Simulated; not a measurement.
From the elastic tensor of ScH2 at 8 GPa (stress–strain coefficients) to moduli and sound speeds

Method: DFT LDA, scalar-relativistic, plane waves, PAW. Cutoff 420 eV, 16×16×16 k-points (Γ-centred), Fermi-Dirac smearing of 0.15 eV. No spin polarisation.

The structure is cubic, space group Fm-3m (No. 225). The conventional cell has a = 4.585 Å, b = 4.585 Å, c = 4.585 Å, α = 90.00°, β = 90.00°, γ = 90.00°. Sc (site symmetry m-3m) is surrounded by 8 H at 1.99 Å. H (site symmetry -43m) is surrounded by 4 Sc at 1.99 Å.

In a metal, frequencies and elastic constants depend on the k mesh and the smearing, soft modes and shear constants most. Other phases may be more stable at this pressure.

Relaxed-ion constants (GPa, on the Cartesian axes of the calculation):
```
207.0 103.8 103.8   0.0   0.0   0.0
103.8 207.0 103.8   0.0   0.0   0.0
103.8 103.8 207.0   0.0   0.0   0.0
  0.0   0.0   0.0  94.3   0.0   0.0
  0.0   0.0   0.0   0.0  94.3   0.0
  0.0   0.0   0.0   0.0   0.0  94.3
```

Density 3.237 g/cm³; 3 atoms in 24.10 Å³.

The values that follow are for a polycrystal of randomly turned grains, by Hill's mean where one number stands.

With S = C⁻¹: B_V = (C11+C22+C33+2(C12+C13+C23))/9, G_V = (C11+C22+C33−C12−C13−C23+3(C44+C55+C66))/15, 1/B_R = S11+S22+S33+2(S12+S13+S23), 15/G_R = 4(S11+S22+S33−S12−S13−S23)+3(S44+S55+S66); Hill is their mean. Then v_l = √((B+4G/3)/ρ), v_t = √(G/ρ), v_m = [(2/v_t³+1/v_l³)/3]^(−1/3) and Θ = (ħ/k_B)·v_m·(6π²n/V)^(1/3) for n atoms in the volume V; E = 9BG/(3B+G), ν = (3B−2G)/(2(3B+G)) and A^U = 5G_V/G_R + B_V/B_R − 6.

```
Bulk modulus, Voigt / Reuss / Hill          : 138.2 / 138.2 / 138.2 GPa
Shear modulus, Voigt / Reuss / Hill         : 77.2 / 70.9 / 74.0 GPa
Young's modulus                             : 188 GPa
Poisson ratio                               : 0.273
Pugh ratio B/G                              : 1.87
Universal anisotropy index                  : 0.45
Longitudinal and transverse sound speeds    : 8555 and 4783 m/s
Debye temperature from the mean sound speed : 791 K
```

Timing: the LDA elastic-constant run behind this (3 atoms in its input) took 2.2 min on one thread (processor not recorded). The program was a development build.
